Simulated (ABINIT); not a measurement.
Here is an ABINIT 10.8.3 (patched build) calculation.

The input run.abi:

```
# Datasets: ground state, then fixed potential
ndtset 2

# Pseudopotentials
pp_dirpath "./"
pseudos "Hf.LDA_PW-JTH.xml, S.LDA_PW-JTH.xml"

# Structure
acell 6.8779684858 6.8779684858 11.4433545989
rprim
     1.0000000000     0.0000000000     0.0000000000
    -0.5000000000     0.8660254038     0.0000000000
     0.0000000000     0.0000000000     1.0000000000
ntypat 2
znucl 72 16
natom 3
typat 1 2 2
xred
     0.0000000000     0.0000000000     0.0000000000
     0.3333333333     0.6666666667     0.2360479500
     0.6666666667     0.3333333333     0.7639520500

# Plane-wave basis
ecut 20.0
pawecutdg 40.0

# Exchange and correlation
ixc 2

# Bands and occupations
occopt 3
tsmear 0.05 eV

# SCF cycle
nstep 100

# Output
iomode 3
prtwf 0
prteig 0
prtebands 0
enunit 1
prtden1 1

# Dataset 1
kptopt1 1
ngkpt1 8 8 5
nshiftk1 1
shiftk1 0.0 0.0 0.0
nband1 16
tolvrs1 1.0e-9

# Dataset 2: bands along G-M-K-G-A-L-H-A
iscf2 -2
getden2 1
nband2 20
nbdbuf2 2
tolwfr2 1.0e-12
kptopt2 -7
ndivsm2 8
prteig2 1
prtvol2 -3
kptbounds2
     0.0000000000     0.0000000000     0.0000000000
     0.5000000000     0.0000000000     0.0000000000
     0.3333333333     0.3333333333     0.0000000000
     0.0000000000     0.0000000000     0.0000000000
     0.0000000000     0.0000000000     0.5000000000
     0.5000000000     0.0000000000     0.5000000000
     0.3333333333     0.3333333333     0.5000000000
     0.0000000000     0.0000000000     0.5000000000
```

Potentials or basis: JTH PAW LDA v2.0.

Command:

```bash
$ abinit run.abi > log 2>&1
```

Question: What does it give for the pressure?

Answer: -4.2 GPa.

Question: Predict the largest force.

Answer: 0.251 eV/Å.

Question: What does it give for the band gap along the path?

Answer: 1.04 eV, indirect (least direct gap 1.84 eV).

Forces on the atoms (eV/Å):
```
Hf   0.000  0.000  0.000
S    0.000  0.000 -0.251
S    0.000  0.000  0.251
```

Caveat: spin-orbit coupling is left out, which moves the levels of the heavy elements.

**The experiment to reproduce.**

“Stress-Tuned Optical Transitions in Layered 1T-MX2 (M=Hf, Zr, Sn; X=S, Se) Crystals”, 2022, pmc:9565717 quotes, for a bulk crystal of HfS2: band gap 1.96 eV (indirect).

Against the measured gap of HfS2, 1.96 eV (indirect; quoted in “Stress-Tuned Optical Transitions in Layered 1T-MX2 (M=Hf, Zr, Sn; X=S, Se) Crystals”, 2022, pmc:9565717), the calculated 1.04 eV is off by -0.92 eV. Spin-orbit coupling on Hf is left out. The value is that of LDA-PZ, without temperature or zero-point motion. Semilocal functionals fall short of measured gaps as a rule. The cell is a database's relaxed one, not the measured one, which moves gaps too.

Time and hardware: the LDA-PZ band structure behind this (3 atoms in its input) took 1.8 min (wall time) on one thread of Arm Neoverse V2. The host was shared with other jobs.
